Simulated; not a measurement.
# PtS (P4_2/mmc): a series of runs

The runs below take PtS through relaxation of cell and atoms, with RPBE+D3(BJ), RPBE+D4.

Everything below comes from runs of the program. Logs are shortened: lines on timing, memory, paths and dates and some standing lists are left out, and cuts for length are marked.

**1. Starting point**

Symmetry: P4_2/mmc, No. 131, tetragonal system. Conventional cell: a = 3.494 Å, b = 3.494 Å, c = 6.116 Å, α = 90.00°, β = 90.00°, γ = 90.00°. Pt (site symmetry mmm) is surrounded by 4 S at 2.32 Å. S (site symmetry -4m2) has 4 Pt at 2.32 Å as nearest neighbours.

The cell comes from a database or a generator and needn't be the stable form of this composition.

**2. Relaxation of cell and atoms, RPBE+D3(BJ)**

File input.yaml:

```yaml
crystal:
  lattice:
    - [3.49446173, 0.0, 0.0]
    - [0.0, 3.49446173, 0.0]
    - [0.0, 0.0, 6.11629389]
  atoms:
    - { symbol: Pt, position: [0.0, 0.5, 0.0] }
    - { symbol: Pt, position: [0.5, 0.0, 0.5] }
    - { symbol: S, position: [0.0, 0.0, 0.25] }
    - { symbol: S, position: [0.0, 0.0, 0.75] }
hamiltonian:
  xc: rpbe
  pseudopotentials: { kind: paw }
  dispersion: d3bj
kpoints:
  mp_grid: { grid: [8, 8, 5] }
scf:
  occupations: { method: fermi_dirac, width: 0.05 }
output:
  forces: true
  stress: true
  eigenvalues: true
  write_density: true
  write_potential: true
  elf: true
  volumetric_format: npy
relax:
  f_tol: 0.01
  max_steps: 40
  cell: { stress_tol: 0.05 }
```

Potentials or basis: built-in PAW.

Started as:

```bash
dft run input.yaml --threads 2 --pin off --max-ram 5632MiB --backend cpu --events-out ev --progress --plain --runs-dir out
```

Log:

```text
Warning: RAYON_NUM_THREADS=2 ignored (pool sized by the plan → 2); use --threads N
Engine: dft, x86_64-unknown-linux-gnu
Pseudopotentials: kind: paw
Pseudopotential: Pt, paw, valence charge 18, recommended cutoff 420 eV (normal), Pt.paw
Pseudopotential: S, paw, valence charge 6, recommended cutoff 420 eV (normal), S.paw
Functional definition: RPBE
  parameter kappa = 0.804
  parameter beta = 0.06672455060314922
  exchange = rpbe_x(kappa = kappa, mu = beta*pi^2/3)
  correlation = pbe_c(beta = beta)
Crystal: 4 atoms, lattice volume = 74.688 Å³
Basis set: ecut = 420 eV, 1449 PW (Γ), exchange–correlation on 48×48×90 points (8 copies of the dense FFT grid, shifted against one another)
Bands: 29, of which v1, the nominal top of the filled ones, is band 24 counted from 1 (23 counted from 0)
Symmetry: 16 space group operations
Space group: P42/mmc (ITA 131), of the structure as read, at distance tolerance 4.2e-5 Å
k-points: 45 of 320
Non-local potential: Pt, projectors of the file, l = 0: 3, l = 1: 2, l = 2: 2, l = 3: 1
Non-local potential: S, projectors of the file, l = 0: 2, l = 1: 2, l = 2: 2
PAW form: soft (Blöchl's): semilocal exchange-correlation on the pseudo side does not see the compensation charge
PAW frozen core: Pt, regenerated for the run's functional, and the local potential with it (the file was generated under x = pbe(κ = 0.804, μ = 0.2195149727645171), c = pbe(β = 0.06672455060314922))
PAW frozen core: S, regenerated for the run's functional, and the local potential with it (the file was generated under x = pbe(κ = 0.804, μ = 0.2195149727645171), c = pbe(β = 0.06672455060314922))
PAW one-centre angular grid: Pt, 590 points (default); XC on 64 Gauss nodes
PAW one-centre angular grid: S, 110 points (default); XC on 64 Gauss nodes
Initial density: superposition of atomic densities (neutral atoms: chi_scale 0, normalization atom), corrected by the library's trained network
Initial wavefunctions: pseudopotential atomic-orbital guess
Functional: x = rpbe, c = pbe(β = 0.06672455060314922)
SCF iter   1: F=—  HF=-26893.979611 eV  |F-HF|=—  |Δ(HF+E_count)|=         —  Δρ=3.33e-3  dr2=4.31e-3  ethr=1.77e-3  ⟨swp⟩=5.8  Hψ=5532  notcnv=0
preconditioner: auto → none  [insulator: Δε(μ)=0.510 eV  Ē_g=8.859 eV  σ=0.050 eV  W_gap=0.98  n_scr=16 (ndim 8)  ℏωp=24.3 eV  f_vac=0.014  D(μ)=0.01/eV (n_scr^D=0)  ε∞_Penn≈8.5]
SCF iter   2: F=—  HF=-26893.981848 eV  |F-HF|=—  |Δ(HF+E_count)|=   2.24e-3  Δρ=1.86e-3  dr2=1.65e-3  ethr=8.97e-6  ⟨swp⟩=2.0  Hψ=2416  notcnv=0  defer=6
SCF iter   3: F=—  HF=-26893.982652 eV  |F-HF|=—  |Δ(HF+E_count)|=   8.04e-4  Δρ=1.06e-3  dr2=7.88e-4  ethr=3.43e-6  ⟨swp⟩=2.0  Hψ=1930  notcnv=0  defer=6
SCF iter   4: F=—  HF=-26893.982856 eV  |F-HF|=—  |Δ(HF+E_count)|=   2.05e-4  Δρ=1.82e-4  dr2=1.25e-5  ethr=1.64e-6  ⟨swp⟩=2.0  Hψ=1895  notcnv=0  defer=6
SCF iter   5: F=—  HF=-26893.983043 eV  |F-HF|=—  |Δ(HF+E_count)|=   1.87e-4  Δρ=3.87e-5  dr2=6.20e-7  ethr=2.61e-8  ⟨swp⟩=2.0  Hψ=1999  notcnv=0  defer=6
SCF iter   6: F=-26893.983045 eV  HF=-26893.983045 eV  |F-HF|=1.87e-7  |Δ(HF+E_count)|=   2.13e-6  Δρ=1.33e-5  dr2=5.30e-8  ethr=2.08e-10  ⟨swp⟩=11.3  Hψ=9556  notcnv=0
SCF 1 converged in 6 iterations: F = -26893.983045 eV  dr2 = 5.30e-8
relax step   1: F+E_penalty+E_count = -26893.98304505 eV  Δ(F+E_penalty+E_count) = +0.000e0 eV  max|allowed force component| = 8.327e-17 eV/Å  Δτ_max = 0.0000 Å  P = -14.074 GPa  Ω = 74.688 Å³  (6 SCF iters, dr2 threshold 1.00e-7 eV, accepted)
Crystal: 4 atoms, lattice volume = 67.171 Å³
Basis set: ecut = 420 eV, 1341 PW (Γ), exchange–correlation on 48×48×90 points (8 copies of the dense FFT grid, shifted against one another)
Initial density: handed on by an earlier stage of this run
Initial wavefunctions: those handed on with the density
iter 1 solved again at ethr=1.86e-4 eV; its pass at ethr=3.10e-3 eV (dr2=8.94e-2 eV) is discarded
SCF iter   1: F=—  HF=-26894.398384 eV  |F-HF|=—  |Δ(HF+E_count)|=         —  Δρ=1.09e-2  dr2=8.91e-2  ethr=1.86e-4  ⟨swp⟩=1.0  Hψ=7298  notcnv=0
[... 41 lines left out ...]
iter 3 did not close the SCF: its close was put off for the readings that it lacked (scf_convergence_deferred on its scf_iter line)
SCF iter   3: F=-26894.404139 eV  HF=-26894.404139 eV  |F-HF|=3.49e-10  |Δ(HF+E_count)|=   1.51e-8  Δρ=4.66e-6  dr2=6.86e-9  ethr=3.52e-10  ⟨swp⟩=2.0  Hψ=1961  notcnv=0
iter 4 did not close the SCF: its close was put off for the readings that it lacked (scf_convergence_deferred on its scf_iter line)
SCF iter   4: F=-26894.404139 eV  HF=-26894.404139 eV  |F-HF|=1.24e-10  |Δ(HF+E_count)|=   2.60e-9  Δρ=8.16e-7  dr2=2.60e-10  ethr=1.43e-11  ⟨swp⟩=2.0  Hψ=1979  notcnv=0
iter 5 did not close the SCF: its close was put off for the readings that it lacked (scf_convergence_deferred on its scf_iter line)
SCF iter   5: F=-26894.404139 eV  HF=-26894.404139 eV  |F-HF|=7.28e-12  |Δ(HF+E_count)|=  2.18e-10  Δρ=1.51e-7  dr2=7.83e-12  ethr=1.00e-12  ⟨swp⟩=2.6  Hψ=2355  notcnv=0
SCF iter   6: F=-26894.404139 eV  HF=-26894.404139 eV  |F-HF|=1.46e-11  |Δ(HF+E_count)|=  2.18e-11  Δρ=1.70e-8  dr2=1.45e-13  ethr=1.00e-12  ⟨swp⟩=4.0  Hψ=5665  notcnv=0
SCF 5 converged in 6 iterations: F = -26894.404139 eV  dr2 = 1.45e-13
relax step   5: F+E_penalty+E_count = -26894.40413939 eV  Δ(F+E_penalty+E_count) = -2.150e-5 eV  max|allowed force component| = 1.804e-16 eV/Å  Δτ_max = 0.0000 Å  P = -0.000 GPa  Ω = 65.945 Å³  energy of the carried Pulay correction = +2.792e-3 eV  (6 SCF iters, accepted)
Initial wavefunctions: pseudopotential atomic-orbital guess (no wavefunctions were taken with the density)
iter 1 solved again at ethr=2.08e-7 eV; its pass at ethr=3.10e-3 eV (dr2=9.98e-5 eV) is discarded
SCF iter   1: F=—  HF=-26894.401351 eV  |F-HF|=—  |Δ(HF+E_count)|=         —  Δρ=3.21e-4  dr2=1.04e-5  ethr=2.08e-7  ⟨swp⟩=3.0  Hψ=9007  notcnv=0
preconditioner: auto → none  [insulator: Δε(μ)=0.310 eV  Ē_g=9.606 eV  σ=0.050 eV  W_gap=0.90  n_scr=16 (ndim 8)  ℏωp=25.9 eV  f_vac=0.000  D(μ)=0.04/eV (n_scr^D=0)  ε∞_Penn≈8.3]
SCF iter   2: F=—  HF=-26894.401485 eV  |F-HF|=—  |Δ(HF+E_count)|=   1.33e-4  Δρ=1.48e-4  dr2=1.96e-6  ethr=2.17e-8  ⟨swp⟩=2.2  Hψ=2384  notcnv=0
SCF iter   3: F=—  HF=-26894.401493 eV  |F-HF|=—  |Δ(HF+E_count)|=   8.75e-6  Δρ=1.81e-5  dr2=6.40e-8  ethr=4.08e-9  ⟨swp⟩=2.0  Hψ=2355  notcnv=0
SCF iter   4: F=—  HF=-26894.401493 eV  |F-HF|=—  |Δ(HF+E_count)|=   7.68e-8  Δρ=4.43e-6  dr2=2.49e-9  ethr=1.33e-10  ⟨swp⟩=3.0  Hψ=2392  notcnv=0
SCF iter   5: F=—  HF=-26894.401493 eV  |F-HF|=—  |Δ(HF+E_count)|=   6.42e-9  Δρ=5.12e-7  dr2=5.91e-11  ethr=5.19e-12  ⟨swp⟩=2.0  Hψ=2014  notcnv=0
SCF iter   6: F=-26894.401493 eV  HF=-26894.401493 eV  |F-HF|=3.64e-12  |Δ(HF+E_count)|=  6.18e-11  Δρ=6.53e-8  dr2=9.04e-13  ethr=1.00e-12  ⟨swp⟩=6.0  Hψ=5759  notcnv=0
SCF 6 converged in 6 iterations: F = -26894.401493 eV  dr2 = 9.04e-13
relax step   6: F+E_penalty+E_count = -26894.40149340 eV  Δ(F+E_penalty+E_count) = +2.646e-3 eV  max|allowed force component| = 8.327e-17 eV/Å  Δτ_max = 0.0000 Å  P = +0.001 GPa  Ω = 65.945 Å³  stress off target by 2.18e-2 GPa  SCF on the basis re-selected at this cell (its energy is not comparable with the rows above)  (6 SCF iters)
basis re-selected at this cell: Δ(F+E_penalty+E_count) = +2.646e-3 eV, ΔP = +0.002 GPa vs the last step (what re-selecting the basis moved, of the pressure what is left beyond the Pulay correction that the steps carried, after the strain that the cell walked since its last selection, with what the two solves' SCF thresholds leave and, on support functions, any second-order correction that the steps lacked; it is no measure of the basis error at this ecutwfc). This SCF's stress stands 2.18e-2 GPa from its target on what of the cell is left free (relax.cell.stress_tol is 5.00e-2 GPa) and its largest allowed force component is 8.33e-17 eV/Å (relax.f_tol is 1.00e-2 eV/Å): within both
SCF converged after 6 iterations
Free energy (F): -26894.401493 eV
Harris-Foulkes:  -26894.401493 eV  (|F-HF|=3.64e-12)
Internal energy: -26894.401055 eV  (E = F + TS)
E sigma→0 (E₀):  -26894.401274 eV
Entropy (-TS):   -0.000438 eV (-0.110 meV/atom)
Fermi energy:    15.323844 eV
--- Per-component energies (eV) ---
  E_band       = -482.978371
  E_kinetic    = 1507.407798
  E_local      = -4514.418826  (includes V_loc(G=0)·N_el)
  E_nonlocal   = 452.876082
  E_hartree    = 1723.445375
  E_xc         = -724.611053
  E_vxc        = -788.390054  (∫ρ·V_xc dr)
  E_paw        = -20143.734908  (= ΣΔE_a)
  E_vpaw       = -587.344562  (= ΣTr[D̂ρ^β])
  E_aug_tail   = 0.000415  (compensation charges beyond the density's cutoff)
  E_ewald      = -5186.278724
  E_disp       = -8.939436  (pairwise vdW)
  E_core_change = -0.147779  (= ΣΔE_core)
  E_smearing   = -0.000438  (= −TS)
  E_closure    = -0.000000  (closes the sum)
  Σ components = -26894.401493   (vs F -26894.401493, Δ=0.00e0)
--- Forces (eV/Å), atoms counted from 1 ---
  atom   1  Pt     0.00000000    -0.00000000     0.00000000
  atom   2  Pt    -0.00000000    -0.00000000     0.00000000
  atom   3  S      0.00000000    -0.00000000     0.00000000
  atom   4  S      0.00000000     0.00000000    -0.00000000
  max |Σ_I F_I| component: 3.79e-29 eV/Å
--- Stress (GPa, compression-positive) ---
       -0.008977       0.000000       0.000000
        0.000000      -0.008977      -0.000000
        0.000000      -0.000000       0.021768
  P = ⅓ Tr σ = 0.0013 GPa (0.013 kbar)
--- Band table (eV; the first three rows and the last of 45) ---
  k-point 0: bands = ["-83.5969", "-83.5967", "-38.1582", "-38.1528", "-38.1528", "-38.1437", "-37.3491", "-37.3491", "-1.3403", "0.9045", "5.1816", "8.1458", "8.1458", "9.6854", "10.7326", "11.0916", "12.1175", "12.2179", "12.2179", "12.3535", "12.3535", "12.4833", "12.6234", "12.8849", "18.6155", "18.6155", "19.2871", "20.2484", "21.6783"]
  k-point 1: bands = ["-83.5968", "-83.5967", "-38.1568", "-38.1528", "-38.1528", "-38.1451", "-37.3491", "-37.3491", "-1.1954", "0.5533", "5.7182", "8.1808", "8.1808", "9.3319", "10.8107", "11.0097", "11.4475", "11.4475", "12.0363", "12.3567", "12.6474", "12.8589", "13.3655", "13.3655", "17.9233", "17.9233", "19.6758", "20.5308", "21.7943"]
  k-point 2: bands = ["-83.5968", "-83.5967", "-38.1532", "-38.1528", "-38.1528", "-38.1488", "-37.3491", "-37.3491", "-0.7761", "-0.1401", "6.9309", "8.2425", "8.2425", "8.2869", "10.9635", "10.9732", "10.9732", "10.9956", "11.9291", "12.0707", "12.7111", "12.7919", "14.4805", "14.4805", "16.7277", "16.7277", "20.6239", "21.2051", "21.6958"]
  k-point 44: bands = ["-83.5949", "-83.5949", "-38.2012", "-38.1991", "-38.1419", "-38.1419", "-37.3808", "-37.3799", "0.7904", "1.0126", "7.5740", "7.5740", "8.1732", "8.6478", "8.6478", "8.7385", "11.0977", "11.5784", "12.6687", "12.6687", "13.1070", "13.1070", "14.8842", "14.8842", "16.6779", "17.3559", "17.7470", "18.6449", "20.6609"]
--- Relaxed structure (5 steps of the walk, 5 accepted, 1 SCFs on fresh bases) ---
  F+E_penalty+E_count = -26894.40149340 eV   max|allowed force component| = 8.327e-17 eV/Å   (the final SCF, on the basis selected at the relaxed cell)
  cell:  # Å, volume = 65.9454 Å³
    - [3.254370988004785, -1.9177222752118547e-33, 0.0]
    - [-1.9177222752118547e-33, 3.2543709880047853, 0.0]
    - [0.0, 0.0, 6.226596106230654]
  atoms:
    - { symbol: Pt, position: [-3.892679811295433e-34, 0.49999999999999994, -1.8893107287104898e-34] }
    - { symbol: Pt, position: [0.5, -4.1227690777079856e-35, 0.5] }
    - { symbol: S, position: [1.2403291566028793e-34, 1.3886089060687475e-35, 0.25] }
    - { symbol: S, position: [2.8937425517358993e-34, 4.144297897957114e-35, 0.75] }
```

It took 28 s on 2 threads of Intel Xeon at 2.50GHz (Skylake/Cascade Lake), shared host; peak memory 0.43 GiB.

What came out:

```yaml
Free_energy: -26894.4015 eV
Relaxed_volume: 16.49 Å³/atom
Relaxed_cell: a = 3.254 Å, b = 3.254 Å, c = 6.227 Å, α = 90.00°, β = 90.00°, γ = 90.00°
Space_group_after_relaxing_to_0.05_Å: P4_2/mmc (No. 131)
Energy_gained_by_relaxing: 104.6 meV/atom
Ionic_steps: 6
Pressure_after_relaxing: 0.0 GPa
Band_gap_on_the_k_mesh: 0.31 eV, indirect (least direct gap 0.55 eV)
```

The path:
| step | energy change (eV) | largest force (eV/Å) | volume (Å³) |
| --- | --- | --- | --- |
| 1 | 0.0000 | 0.0000 | 74.69 |
| 2 | -0.3988 | 0.0000 | 67.17 |
| 3 | -0.4207 | 0.0000 | 65.86 |
| 4 | -0.4211 | 0.0000 | 65.98 |
| 5 | -0.4211 | 0.0000 | 65.95 |
| 6 | -0.4184 | 0.0000 | 65.95 |

Final structure:
```
CELL_PARAMETERS angstrom
3.25437 0.00000 0.00000
0.00000 3.25437 0.00000
0.00000 0.00000 6.22660
ATOMIC_POSITIONS crystal
Pt 0.00000 0.50000 0.00000
Pt 0.50000 0.00000 0.50000
S 0.00000 0.00000 0.25000
S 0.00000 0.00000 0.75000
```

Caveat: odd divisions of the mesh miss points on the zone boundary, where band edges often lie, so the gap on the mesh can be too wide; the plane-wave basis is chosen anew once the cell has moved, so the energies of steps on either side of that aren't comparable; spin-orbit coupling is left out, which moves the levels of the heavy elements; the PAW data sets come from PBE, with cores solved anew for the run's functional, which leaves a small shift of forces and pressure. RPBE gaps usually lie below the measured ones, often by a third to a half.

**3. Relaxation of cell and atoms, RPBE+D4**

input.yaml, as its differences from that of step 2:

```diff
@@ -13,3 +13,3 @@
   pseudopotentials: { kind: paw }
-  dispersion: d3bj
+  dispersion: d4
 kpoints:
@@ -22,6 +22,2 @@
   eigenvalues: true
-  write_density: true
-  write_potential: true
-  elf: true
-  volumetric_format: npy
 relax:
```

Potentials or basis: built-in PAW.

Started as:

```bash
dft run input.yaml --threads 2 --pin off --max-ram 5632MiB --backend cpu --events-out ev --progress --plain --runs-dir out
```

Run time: 21 s. Hardware: 2 threads of Intel Xeon at 2.50GHz (Skylake/Cascade Lake), shared host; peak memory 0.43 GiB.

It converged, with:

```
Free energy                            : -26890.2176 eV
Relaxed volume                         : 18.16 Å³/atom
Relaxed cell                           : a = 3.439 Å, b = 3.439 Å, c = 6.144 Å, α = 90.00°, β = 90.00°, γ = 90.00°
Space group after relaxing (to 0.05 Å) : P4_2/mmc (No. 131)
Energy gained by relaxing              : 5.9 meV/atom
Ionic steps                            : 4
Pressure after relaxing                : 0.0 GPa
Band gap on the k mesh                 : 0.52 eV, direct
```

The path:
```csv
step,energy change (eV),largest force (eV/Å),volume (Å³)
1,0.0000,0.0000,74.69
2,-0.0236,0.0000,72.42
3,-0.0240,0.0000,72.66
4,-0.0234,0.0000,72.66
```

Final structure:
```
Pt S
1.0
     3.43880    0.00000    0.00000
     0.00000    3.43880    0.00000
     0.00000    0.00000    6.14415
Pt S
2 2
Direct
  0.00000 0.50000 0.00000
  0.50000 0.00000 0.50000
  0.00000 0.00000 0.25000
  0.00000 0.00000 0.75000
```

Levels at points of the mesh, in eV from the valence-band top:
```
             k point  band 21  band 22  band 23  band 24  band 25  band 26  band 27  band 28
  (0.00, 0.00, 0.00)    -2.18    -2.09    -1.89    -1.70     3.46     3.46     3.84     5.34
 (0.00, -0.50, 0.00)    -2.21    -1.04    -0.46    -0.35     1.24     2.62     2.86     5.15
(-0.50, -0.50, 0.00)    -2.34    -2.04     0.00     0.00     0.52     1.33     4.42     5.89
```

Caveat: odd divisions of the mesh miss points on the zone boundary, where band edges often lie, so the gap on the mesh can be too wide; the plane-wave basis is chosen anew once the cell has moved, so the energies of steps on either side of that aren't comparable; spin-orbit coupling is left out, which moves the levels of the heavy elements; the PAW data sets come from PBE, with cores solved anew for the run's functional, which leaves a small shift of forces and pressure.
